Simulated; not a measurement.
Crystal: Cr.

```
CELL_PARAMETERS angstrom
-1.48445 1.48445 1.48445
1.48445 -1.48445 1.48445
1.48445 1.48445 -1.48445
ATOMIC_POSITIONS crystal
Cr 0.00000 0.00000 0.00000
```

Base run:

```yaml
Program: an electronic-structure code
Functional: PBE
Potentials_or_basis: built-in PAW
Cutoff: "420 eV (not typed: the program's choice for these potentials)"
k_mesh: 10 × 10 × 10
Occupations: fermi-dirac, width 0.05 eV
Spin: collinear spin, ferromagnetic start
Starting_moments: "[2.2] μB"
Fixed_moment: 2.2 μB
```

Its results: pressure 4.5 GPa; site moments Cr +1.96 μB.

**Question.** The run is repeated on the same cell with these changes: fixed moment from 2.2 μB to 3.8 μB; moments at the start from [2.2] to [3.8]. What comes out?

**Answer.** Pressure 47.2 GPa; site moments Cr +3.30 μB.

Caveats: the total moment is fixed, so each spin has its own Fermi level; the thresholds are loose for stress; the pressure on the cell as given is tens of GPa (some runs).

Of two timed runs behind this (PBE single point), the shorter took 0.84 s of wall time and the longer 1.1 s, on 2 threads of Arm Neoverse V1. The hosts were shared, so the times are rough. The program was a development build.
